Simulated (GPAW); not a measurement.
Crystal: BW2.

```xyz
6
Lattice="-2.7840 2.7840 2.3720 2.7840 -2.7840 2.3720 2.7840 2.7840 -2.3720" Properties=species:S:1:pos:R:3 pbc="T T T"
W     0.9421    1.8419    2.3720
W     1.8419   -0.9421    2.3720
W     1.8419    0.9421    0.0000
W     0.9421    3.7261    0.0000
B     0.0000    0.0000    3.5580
B     0.0000    0.0000    1.1860
```

Base run:

* Program: GPAW 26.7.0
* Functional: PBEsol
* Potentials or basis: PAW data sets generated in the run's folder for this functional
* Cutoff: 800 eV
* Basis: pw
* k mesh: 5 × 5 × 5
* Occupations: fermi-dirac, width 0.05 eV
* Spin: no spin polarisation

Its results: pressure -3.9 GPa; largest force 0.155 eV/Å.

Task: The run is repeated on the same cell with these changes: functional from PBEsol to BLYP. What comes out?

Result: Pressure 13.8 GPa; largest force 0.069 eV/Å.

BLYP binds less tightly than PBEsol, so the same cell stands under more pressure.

Wall-clock times with 6 atoms in the input: BLYP band structure, 6 min; PBEsol band structure, 6.7 min. They ran on one thread of Arm Neoverse V1. This isn't a like-for-like benchmark. The hosts were shared, so the times are rough.
